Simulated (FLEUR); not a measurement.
AgI:

```
I Ag
1.0
     0.00000    3.23650    3.23650
     3.23650    0.00000    3.23650
     3.23650    3.23650    0.00000
I Ag
1 1
Direct
  0.75000 0.75000 0.75000
  0.00000 0.00000 0.00000
```

Measurements of this composition are mostly on another form, of space group No. 229.

Base run:

- Program: FLEUR MaX-R8.1 (later development tree)
- Functional: PBEsol
- Potentials or basis: all-electron
- Basis: FLAPW
- Kmax: 4.22 1/bohr
- k mesh: 7 × 7 × 7
- Occupations: fermi-dirac, width 0.05 eV
- Spin: no spin polarisation

Its results: band gap on the k mesh 1.20 eV, direct.

Q: The run is repeated on the same cell with these changes: functional from PBEsol to LDA. What comes out?

A: Band gap on the k mesh 1.05 eV, direct.

Caveats: spin-orbit coupling is left out, which moves the levels of the heavy elements.

Wall-clock times with 2 atoms in the input: LDA band structure, 3 min; PBEsol band structure, 3.3 min. They ran on one thread of Intel Xeon at 2.5 GHz (Skylake/Cascade Lake). This isn't a like-for-like benchmark. The hosts were shared with other jobs.
